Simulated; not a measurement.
A 2-atom cell of ZnSe started from a crystallographic database, relaxed with r2SCAN, was run in a plane-wave code under altered settings. All numbers are computed, without spin polarisation but where a row says otherwise.

```yaml
crystal:
  lattice:
    - [0.00000, 2.83242, 2.83242]
    - [2.83242, 0.00000, 2.83242]
    - [2.83242, 2.83242, 0.00000]
  atoms:
    - { symbol: Zn, position: [0.00000, 0.00000, 0.00000] }
    - { symbol: Se, position: [0.25000, 0.25000, 0.25000] }
```

The base run's other keys:
```yaml
kpoints:
  mp_grid: { grid: [6, 6, 6] }
hamiltonian:
  xc: pbesol
scf:
  occupations: { method: fixed }
  n_extra_bands: 4
```

It takes 6 iterations with 893 plane waves at 420 eV and 16 k points, and leaves a mean stress of -1.02 GPa. The gap over this mesh is 1.171 eV. It ran on 4 threads of Arm Neoverse N1, on a shared host.

Outcomes, with energy and stress as changes against the base:
```csv
setting,outcome,ΔF (meV/atom),Δ mean stress (GPa),gap on the mesh (eV),iterations,wall time
basis.ecutwfc: 500,converged,-1.2,0.00,1.172,6,1.1 s
basis.ecutwfc: 350,"converged, warned",+5.0,+0.08,1.170,6,0.9 s
basis.xc_grid: 1,converged,0.0,0.00,1.171,6,1.1 s
scf.mixing.ndim: 30,converged,0.0,0.00,1.171,6,1.1 s
scf.occupations: gaussian 0.2,converged,0.0,0.00,1.171,6,1 s
scf.n_extra_bands: 1,converged,0.0,0.00,1.171,6,0.99 s
scf.occupations: gaussian 0.5,converged,-0.1,+0.01,1.172,6,1 s
scf.eigensolver.kind: dense,converged,0.0,0.00,1.171,6,32 s
basis.ecutrho_ratio: 8,converged,0.0,0.00,1.171,6,1.1 s
"kpoints.mp_grid.grid: [2, 2, 2]",converged,+756,+5.90,1.031,7,0.65 s
"kpoints.mp_grid.shift: [0, 0, 0.5]","converged, warned",-3.3,-0.02,1.878,6,1.4 s
basis.ecutwfc: 600,converged,-1.4,0.00,1.172,6,1.5 s
basis.xc_grid: 3,converged,0.0,0.00,1.171,6,1.1 s
scf.occupations: cold 1.5,converged,0.0,0.00,1.171,16,2.1 s
```
A dash marks a value that wasn't obtained or can't be compared. Stress is positive in compression. Its mean hides that meshes of lower symmetry stress the axes unequally. The base took 1.4 s.

- basis.ecutwfc: 350. 645 plane waves in place of 893. The free energy moves by +5.0 meV an atom, the mean stress by +0.08 GPa and the gap on the mesh by -0.002 eV (to 1.170). The basis is too small: these are errors of the cutoff. Warned: cutoff below recommended.
- kpoints.mp_grid.grid: [2, 2, 2]. The free energy moves by +756 meV an atom, the mean stress by +5.90 GPa and the gap on the mesh by -0.140 eV (to 1.031). The mesh is too coarse.
- kpoints.mp_grid.shift: [0, 0, 0.5]. The free energy moves by -3.3 meV an atom, the mean stress by -0.02 GPa and the gap on the mesh by +0.707 eV (to 1.878). The mesh breaks the crystal's symmetry, so the stress, and any force that symmetry no longer fixes, lose it too. The gap changes mostly because other points are sampled; a mesh that misses a band edge overestimates it. Warned: symmetry narrowed by mesh.
- basis.ecutwfc: 600. 1471 plane waves in place of 893. The free energy moves by -1.4 meV an atom, the mean stress by 0.00 GPa and the gap on the mesh by +0.001 eV (to 1.172). The base cutoff was converged to that degree.

Within 1 meV an atom, 0.1 GPa and 0.005 eV of the base stay: basis.xc_grid: 1; scf.mixing.ndim: 30; scf.occupations: gaussian 0.2; scf.n_extra_bands: 1; scf.occupations: gaussian 0.5; scf.eigensolver.kind: dense; basis.ecutrho_ratio: 8; basis.xc_grid: 3; scf.occupations: cold 1.5.

The runs are scalar-relativistic, without spin-orbit coupling.
